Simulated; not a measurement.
ZrS: how the energy converges with the cutoff

ZrS, P1, a = 3.655 Å, b = 3.640 Å, c = 3.694 Å, α, β, γ = 60.4°, 60.1°, 60.0°. The program: PBE, PAW, cutoff varied, Γ-centred 10×10×10 mesh on 2 atoms, Gaussian smearing 0.10 eV; no spin polarisation. Single points at one geometry with displaced atoms, the cutoff alone changed; ΔE is the energy at zero smearing over the run at 600 eV. The runs up to 350 eV lie under the cutoff recommended for these PAW datasets.

```
cutoff (eV)  ΔE (meV/atom)
        200         846.40
        250         127.77
        300          19.36
        350           3.30
        420              ?
```

Assume ΔE falls exponentially with the cutoff, fit y = ln ΔE against x, the cutoff in eV, to the other rows, and predict the missing value.

y = 6.741, 4.850, 2.963, 1.194. Means x = 275.0, y = 3.9370; Σ(Δx)² = 12500, ΣΔxΔy = -463.2; the slope is their ratio. y = 14.13 − 0.03706 x, a factor of ten per 62 eV. At 420 eV this gives ΔE = 0.24 meV/atom. The run gave 0.48, a ratio of 0.50. Between neighbouring rows the decay runs from a factor of ten per 61 eV to one per 84 eV, so one exponential is only a rough guide.

Cost: 6 runs of about 1.2 core-minutes in all, on Intel Xeon 6975P-C (Granite Rapids) (shared hosts).